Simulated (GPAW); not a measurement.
# SrTl (Pm-3m) in GPAW: convergence with density grid spacing (A)

Aim: find how far density grid spacing (A) must go before the results for SrTl settle, at LDA. This setting moves, with any that are tied to it; all else stays.

Program: GPAW 26.7.0. These are calculated values, not measurements. Logs are shortened: lines on timing, memory, paths and dates and some standing lists are left out, and cuts for length are marked. The log counts tension as positive stress, the text compression.

### Step 1. The crystal as given

Symmetry: Pm-3m, No. 221, cubic system. The conventional cell has a = 4.032 Å, b = 4.032 Å, c = 4.032 Å, α = 90.00°, β = 90.00°, γ = 90.00°. Tl (site symmetry m-3m) is surrounded by 8 Sr at 3.49 Å. Around Sr (site symmetry m-3m) lie 8 Tl at 3.49 Å.

### Step 2. With density grid spacing (A) 0.24

run.py

```python
from ase.dft.bandgap import bandgap
from ase.io import read, write
from ase.units import GPa
from gpaw import GPAW, PW

atoms = read('SrTl.xyz')

calc = GPAW(mode=PW(600),
            h=0.24,
            xc='LDA',
            kpts={'size': (7, 7, 7), 'gamma': True},
            occupations={'name': 'fermi-dirac', 'width': 0.05},
            nbands=21,
            convergence={'density': 1e-05, 'energy': 1e-05},
            maxiter=100,
            txt='gpaw.txt')
atoms.calc = calc
energy = atoms.get_potential_energy()
forces = atoms.get_forces()
stress = atoms.get_stress()
calc.write('gs.gpw')
write('result.traj', atoms)
print(f'Energy: {energy:.6f} eV')
print('Forces (eV/A):')
print(forces.round(4))
print('Stress (GPa):', (stress / GPa).round(3))
print('Fermi level:', round(calc.get_fermi_level(), 4), 'eV')
print(f'Gap: {bandgap(calc)[0]:.4f} eV, direct: {bandgap(calc, direct=True)[0]:.4f} eV')
```

SrTl.xyz

```xyz
2
Lattice="4.0320000000 0.0000000000 0.0000000000 0.0000000000 4.0320000000 0.0000000000 0.0000000000 0.0000000000 4.0320000000" Properties=species:S:1:pos:R:3 pbc="T T T"
Tl     2.0160000000      2.0160000000      2.0160000000
Sr     0.0000000000      0.0000000000      0.0000000000
```

Potentials or basis: the program's PAW data sets (release 1.2.1) made for this functional, pw.

Command:

```
> OMP_NUM_THREADS=1 python run.py
```

gpaw.txt:

```text
__  _  _
 | _ |_)|_||  |
 |__||  | ||/\| - 26.7.0

Input parameters:
  mode=PW(ecut=600.0),
  convergence={'density': 1e-05, 'energy': 1e-05},
  h=0.24,
  kpts=MonkhorstPack(size=(7, 7, 7), gamma=True),
  maxiter=100,
  nbands=21,
  occupations=Occupations(name='fermi-dirac', width=0.05),
  xc=XC(name='LDA')

Diagonalizing LCAO Hamiltonian
Converting LCAO to pw mode
   .---------.
  /|         |
 * |         |
 | |   Tl    |
 | |         |
 | .---------.
 |/         /
 Sr--------*

Atoms  # Å, Bohr magnetons
|   | symbol |        x |        y |        z |    initial magnetic moments |
|---|--------|----------|----------|----------|-----------------------------|
| 0 |     Tl | 2.016000 | 2.016000 | 2.016000 | ( 0.0000,  0.0000,  0.0000) |
| 1 |     Sr | 0.000000 | 0.000000 | 0.000000 | ( 0.0000,  0.0000,  0.0000) |

Unit cell  # Å
| periodic |        x |        y |        z |  lengths |    angles |
|----------|----------|----------|----------|----------|-----------|
|      yes | 4.032000 | 0.000000 | 0.000000 | 4.032000 | 90.000000 |
|      yes | 0.000000 | 4.032000 | 0.000000 | 4.032000 | 90.000000 |
|      yes | 0.000000 | 0.000000 | 4.032000 | 4.032000 | 90.000000 |

Number of symmetries: 48
Symmetry operations  # r_c * U_cc + t_c -> r_c
|    | kind |            matrix            |
|----|------|------------------------------|
|  0 |  E   |  1, 0, 0,  0, 1, 0,  0, 0, 1 |
|  1 |  σ   |  1, 0, 0,  0, 1, 0,  0, 0,-1 |
|  2 |  σ   |  1, 0, 0,  0, 0, 1,  0, 1, 0 |
|  3 |  C4  |  1, 0, 0,  0, 0, 1,  0,-1, 0 |
|  4 |  C4  |  1, 0, 0,  0, 0,-1,  0, 1, 0 |
|  5 |  σ   |  1, 0, 0,  0, 0,-1,  0,-1, 0 |
|  6 |  σ   |  1, 0, 0,  0,-1, 0,  0, 0, 1 |
|  7 |  C2  |  1, 0, 0,  0,-1, 0,  0, 0,-1 |
|  8 |  σ   |  0, 1, 0,  1, 0, 0,  0, 0, 1 |
|  9 |  C2  |  0, 1, 0,  1, 0, 0,  0, 0,-1 |
| 10 |  C3  |  0, 1, 0,  0, 0, 1,  1, 0, 0 |
| 11 |  S6  |  0, 1, 0,  0, 0, 1, -1, 0, 0 |
| 12 |  S6  |  0, 1, 0,  0, 0,-1,  1, 0, 0 |
| 13 |  C3  |  0, 1, 0,  0, 0,-1, -1, 0, 0 |
| 14 |  C4  |  0, 1, 0, -1, 0, 0,  0, 0, 1 |
| 15 |  S4  |  0, 1, 0, -1, 0, 0,  0, 0,-1 |
| 16 |  C3  |  0, 0, 1,  1, 0, 0,  0, 1, 0 |
| 17 |  S6  |  0, 0, 1,  1, 0, 0,  0,-1, 0 |
| 18 |  σ   |  0, 0, 1,  0, 1, 0,  1, 0, 0 |
| 19 |  C4  |  0, 0, 1,  0, 1, 0, -1, 0, 0 |
| 20 |  C2  |  0, 0, 1,  0,-1, 0,  1, 0, 0 |
| 21 |  S4  |  0, 0, 1,  0,-1, 0, -1, 0, 0 |
| 22 |  S6  |  0, 0, 1, -1, 0, 0,  0, 1, 0 |
| 23 |  C3  |  0, 0, 1, -1, 0, 0,  0,-1, 0 |
| 24 |  S6  |  0, 0,-1,  1, 0, 0,  0, 1, 0 |
| 25 |  C3  |  0, 0,-1,  1, 0, 0,  0,-1, 0 |
| 26 |  C4  |  0, 0,-1,  0, 1, 0,  1, 0, 0 |
| 27 |  σ   |  0, 0,-1,  0, 1, 0, -1, 0, 0 |
| 28 |  S4  |  0, 0,-1,  0,-1, 0,  1, 0, 0 |
| 29 |  C2  |  0, 0,-1,  0,-1, 0, -1, 0, 0 |
| 30 |  C3  |  0, 0,-1, -1, 0, 0,  0, 1, 0 |
| 31 |  S6  |  0, 0,-1, -1, 0, 0,  0,-1, 0 |
| 32 |  C4  |  0,-1, 0,  1, 0, 0,  0, 0, 1 |
| 33 |  S4  |  0,-1, 0,  1, 0, 0,  0, 0,-1 |
| 34 |  S6  |  0,-1, 0,  0, 0, 1,  1, 0, 0 |
| 35 |  C3  |  0,-1, 0,  0, 0, 1, -1, 0, 0 |
| 36 |  C3  |  0,-1, 0,  0, 0,-1,  1, 0, 0 |
| 37 |  S6  |  0,-1, 0,  0, 0,-1, -1, 0, 0 |
| 38 |  σ   |  0,-1, 0, -1, 0, 0,  0, 0, 1 |
| 39 |  C2  |  0,-1, 0, -1, 0, 0,  0, 0,-1 |
| 40 |  σ   | -1, 0, 0,  0, 1, 0,  0, 0, 1 |
| 41 |  C2  | -1, 0, 0,  0, 1, 0,  0, 0,-1 |
| 42 |  C2  | -1, 0, 0,  0, 0, 1,  0, 1, 0 |
| 43 |  S4  | -1, 0, 0,  0, 0, 1,  0,-1, 0 |
| 44 |  S4  | -1, 0, 0,  0, 0,-1,  0, 1, 0 |
| 45 |  C2  | -1, 0, 0,  0, 0,-1,  0,-1, 0 |
| 46 |  C2  | -1, 0, 0,  0,-1, 0,  0, 0, 1 |
| 47 |  i   | -1, 0, 0,  0,-1, 0,  0, 0,-1 |

BZ-sampling:
  Number of BZ points: 343
  Number of IBZ points: 20

  Monkhorst-Pack size: [7, 7, 7]
  Monkhorst-Pack shift: [0, 0, 0]

K-points  # in reciprocal-cell coordinates
|     |                                coordinates |     weight |
|-----|--------------------------------------------|------------|
|   0 | (  0.00000000,   0.00000000,   0.00000000) | 0.00291545 |
|   1 | (  0.14285714,   0.00000000,   0.00000000) | 0.01749271 |
|   2 | (  0.14285714,   0.14285714,   0.00000000) | 0.03498542 |
|   3 | (  0.14285714,   0.14285714,   0.14285714) | 0.02332362 |
|   4 | (  0.28571429,   0.00000000,   0.00000000) | 0.01749271 |
|   5 | (  0.28571429,   0.14285714,   0.00000000) | 0.06997085 |
|   6 | (  0.28571429,   0.14285714,   0.14285714) | 0.06997085 |
|   7 | (  0.28571429,   0.28571429,   0.00000000) | 0.03498542 |
|   8 | (  0.28571429,   0.28571429,   0.14285714) | 0.06997085 |
|   9 | (  0.28571429,   0.28571429,   0.28571429) | 0.02332362 |
| ... |                                            |            |
|  19 | (  0.42857143,   0.42857143,   0.42857143) | 0.02332362 |

Plane wave coefficients: 2236
Cutoff: 600.0 eV

Spin-components: 1 (collinear spins)
Bands:           21
Projectors:      11
Spin-degeneracy: 2
Datatype:        complex128

Parallelization:
  kpt:    1
  domain: 1
  band:   1

Density:
  Valence electrons: 23.0
  Components: 1
  Grid points: [18 18 18]
  Charge: 0.0  # |e|

Potential:
  Grid points: [18 18 18]

species:
  Tl:
    name:    Thallium
    Z:       81.0
    valence: 13
    core:    68
    charge:  0.0  # [|e|]
    compensation charges:
      type: gauss
      rc: 0.38  # [Å]
      lmax: 2
    cutoffs:
      filter: 2.11  # [Å]
      core: 2.55  # [Å]
    projectors
    | kind |    occ | energy [eV] | rcut [Å] |
    |------|--------|-------------|----------|
    |   6s |  2.000 |      -9.777 |    1.212 |
    |   6p |  1.000 |      -2.584 |    1.270 |
    |   5d | 10.000 |     -15.654 |    1.191 |
    |    s |        |      17.435 |    1.212 |
    |    p |        |      24.627 |    1.270 |
    |    d |        |      11.557 |    1.191 |

    Using partial waves for Tl as LCAO basis

  Sr:
    name:    Strontium
    Z:       38.0
    valence: 10
    core:    28
    charge:  0.0  # [|e|]
    compensation charges:
      type: gauss
      rc: 0.40  # [Å]
      lmax: 2
    cutoffs:
      filter: 2.39  # [Å]
      core: 1.85  # [Å]
    projectors
    | kind |    occ | energy [eV] | rcut [Å] |
    |------|--------|-------------|----------|
    |   4s |  2.000 |     -40.901 |    1.291 |
    |   5s |  2.000 |      -3.641 |    1.291 |
    |   4p |  6.000 |     -22.864 |    1.291 |
    |    p |        |       4.348 |    1.291 |
    |    d |        |       0.000 |    1.254 |

    Using partial waves for Sr as LCAO basis

Reference energy: -636144.572581  # eV

eigensolver:
  PPCG
  Converge bands: occupied
  niter=2

density mixing:
  MSR1-Mixer
  Pratt-step length: 0.05
  Maximum mixing coefficient: 0.75
  Old densities: 10
  SVD Regularization: 0.005
  Good broyden scale: 1.0
  Trust region scale: 1.0
  Backstep threshold: 4.0
  History deletion threshold: 6.0
  Fourier metric: weight=20.0, sigma=0.015

occupation numbers:
  Fermi-Dirac:
    width: 0.0500  # eV

poisson solver:
  ecut: 4800.0  # eV

xc functional:
  name: None

convergence criteria:
- Maximum integral of absolute [dens]ity change: 1e-05 electrons / valence electron
- Maximum [total energy] change in last 3 cyles: 1e-05 eV / valence electron
- Maximum integral of absolute [eigenst]ate change: 4e-08 eV^2 / valence electron
maximum number of iterations: 100

SCF iterations
|iter     | |      energy | eigst |  dens |
|---------|-|-------------|-------|-------|
|iter:   1| |   -6.378249 | +0.06 |       |
|iter:   2| |   -6.365019 | -2.36 | -1.39 |
|iter:   3| |   -6.249306 | -1.88 | -1.43 |
|iter:   4| |   -6.247901 | -3.30 | -1.94 |
|iter:   5| |   -6.248347 | -4.06 | -2.33 |
|iter:   6| |   -6.248426 | -5.09 | -2.90 |
|iter:   7| |   -6.248427c| -6.94 | -4.16 |
|iter:   8| |   -6.248428c| -7.38 | -4.52 |
|iter:   9| |   -6.248428c| -8.26c| -5.26c|

Converged in 9 steps
Energy contributions relative to reference atoms: (reference = -636144.572581)

Energy contributions:
  Kinetic:          -1.900825
  Coulomb:           4.487206
  Zero:             -0.068582
  External:          0.000000
  Xc:               -8.759826
  Entropy:          -0.012803
  Spinorbit:         0.000000
  ----------------------------
  Free energy:      -6.254830
  Extrapolated:     -6.248428

dipole moment: (-15.791542, -15.791542, -15.791542)  # |e|*Ang

Fermi level: 6.014
Eigenvalues  # (at kpt = [0.000, 0.000, 0.000])
| band index |      eig [eV] | occ [0-2] |
|------------|---------------|-----------|
|          0 |       -29.571 |     2.000 |
|        ... |               |           |
|          2 |       -11.565 |     2.000 |
|          3 |       -11.565 |     2.000 |
|          4 |        -5.317 |     2.000 |
|          5 |        -5.317 |     2.000 |
|          6 |        -5.192 |     2.000 |
|          7 |        -5.192 |     2.000 |
[... 8 lines left out ...]
|         16 |        11.148 |     0.000 |
|         17 |        11.148 |     0.000 |
|        ... |               |           |
|         20 |        16.713 |     0.000 |

No gap
No difference between direct/indirect transitions

Forces  # eV/Ang
|        x |        y |        z |
|----------|----------|----------|
|  0.00000 |  0.00000 |  0.00000 |  # Tl   0
| -0.00000 | -0.00000 | -0.00000 |  # Sr   1

Stress tensor  # eV/Ang^3
|         x |         y |        z |
|-----------|-----------|----------|
|  0.012946 | -0.000000 | 0.000000 |
| -0.000000 |  0.012946 | 0.000000 |
|  0.000000 |  0.000000 | 0.012946 |

# Writing to gs.gpw (mode='')
```

stdout:

```text
Energy: -6.248428 eV
Forces (eV/A):
[[ 0.  0.  0.]
 [-0. -0. -0.]]
Stress (GPa): [ 2.074  2.074  2.074  0.     0.    -0.   ]
Fermi level: 6.0137 eV
Gap: 0.0000 eV, direct: 0.0000 eV
```

Run time: 9.2 s. Hardware: 1 thread of Arm Neoverse V2, shared host; peak memory 0.16 GiB.

What came out:

```yaml
Free_energy: -6.2548 eV
Pressure: -2.1 GPa
Band_gap_on_the_k_mesh: none (metal or under the smearing width)
```

### Step 3. With density grid spacing (A) 0.2

run.py, as its differences from that of step 2:

```diff
@@ -8,3 +8,3 @@
 calc = GPAW(mode=PW(600),
-            h=0.24,
+            h=0.2,
             xc='LDA',
```

SrTl.xyz is that of step 2.

Potentials or basis: the program's PAW data sets (release 1.2.1) made for this functional, pw.

Command:

```
> OMP_NUM_THREADS=1 python run.py
```

It took 11 s on 1 thread of Arm Neoverse V2, shared host; peak memory 0.16 GiB.

What came out:

| Quantity | Value |
| --- | --- |
| Free energy | -6.2545 eV |
| Pressure | -2.1 GPa |
| Band gap on the k mesh | none (metal or under the smearing width) |

### Step 4. With density grid spacing (A) 0.17

run.py, as its differences from that of step 3:

```diff
@@ -8,3 +8,3 @@
 calc = GPAW(mode=PW(600),
-            h=0.2,
+            h=0.17,
             xc='LDA',
```

SrTl.xyz is that of step 3.

Command:

```
> OMP_NUM_THREADS=1 python run.py
```

Run time: 12 s. Hardware: 1 thread of Arm Neoverse V2, shared host; peak memory 0.16 GiB.

What came out:

```yaml
Free_energy: -6.2545 eV
Pressure: -2.1 GPa
Band_gap_on_the_k_mesh: none (metal or under the smearing width)
```

### Step 5. With density grid spacing (A) 0.15

run.py, as its differences from that of step 4:

```diff
@@ -8,3 +8,3 @@
 calc = GPAW(mode=PW(600),
-            h=0.17,
+            h=0.15,
             xc='LDA',
```

SrTl.xyz is that of step 4.

Command:

```
> OMP_NUM_THREADS=1 python run.py
```

Run time: 15 s. Hardware: 1 thread of Arm Neoverse V2, shared host; peak memory 0.17 GiB.

It converged, with:

```yaml
Free_energy: -6.2545 eV
Pressure: -2.1 GPa
Band_gap_on_the_k_mesh: none (metal or under the smearing width)
```

### Step 6. With density grid spacing (A) 0.13

run.py, as its differences from that of step 5:

```diff
@@ -8,3 +8,3 @@
 calc = GPAW(mode=PW(600),
-            h=0.15,
+            h=0.13,
             xc='LDA',
```

SrTl.xyz is that of step 5.

Potentials or basis: the program's PAW data sets (release 1.2.1) made for this functional, pw.

Command:

```
> OMP_NUM_THREADS=1 python run.py
```

Wall time 17 s (1 thread of Arm Neoverse V2, shared host); peak memory 0.18 GiB.

It converged, with:

```
Free energy            : -6.2545 eV
Pressure               : -2.1 GPa
Band gap on the k mesh : none (metal or under the smearing width)
```

### Step 7. With density grid spacing (A) 0.11

run.py, as its differences from that of step 6:

```diff
@@ -8,3 +8,3 @@
 calc = GPAW(mode=PW(600),
-            h=0.13,
+            h=0.11,
             xc='LDA',
```

SrTl.xyz is that of step 6.

Command:

```
> OMP_NUM_THREADS=1 python run.py
```

Run time: 37 s. Hardware: 1 thread of Arm Neoverse V2, shared host; peak memory 0.23 GiB.

It converged, with:

```
Free energy            : -6.2545 eV
Pressure               : -2.1 GPa
Band gap on the k mesh : none (metal or under the smearing width)
```

### Step 8. With density grid spacing (A) 0.09

run.py, as its differences from that of step 7:

```diff
@@ -8,3 +8,3 @@
 calc = GPAW(mode=PW(600),
-            h=0.11,
+            h=0.09,
             xc='LDA',
```

SrTl.xyz is that of step 7.

Command:

```
> OMP_NUM_THREADS=1 python run.py
```

Wall time 55 s (1 thread of Arm Neoverse V2, shared host); peak memory 0.27 GiB.

Results (log left out):

```yaml
Free_energy: -6.2545 eV
Pressure: -2.1 GPa
Band_gap_on_the_k_mesh: none (metal or under the smearing width)
```

### Step 9. Summary

| density grid spacing (A) | energy less the tightest run, at zero smearing (meV/atom) | SCF cycles | CPU time (s) | peak memory (GiB) |
| --- | --- | --- | --- | --- |
| 0.24 | -0.17 | 9 | 9.2 | 0.16 |
| 0.2 | 0.01 | 9 | 11 | 0.16 |
| 0.17 | 0.00 | 9 | 12 | 0.16 |
| 0.15 | 0.00 | 9 | 15 | 0.17 |
| 0.13 | 0.00 | 9 | 17 | 0.18 |
| 0.11 | 0.00 | 9 | 37 | 0.23 |
| 0.09 | 0.00 | 9 | 55 | 0.27 |

Against the tightest run, the energy stays within 1 meV/atom from 0.24 on. The tightest run that finished is the yardstick and may itself not be fully converged.
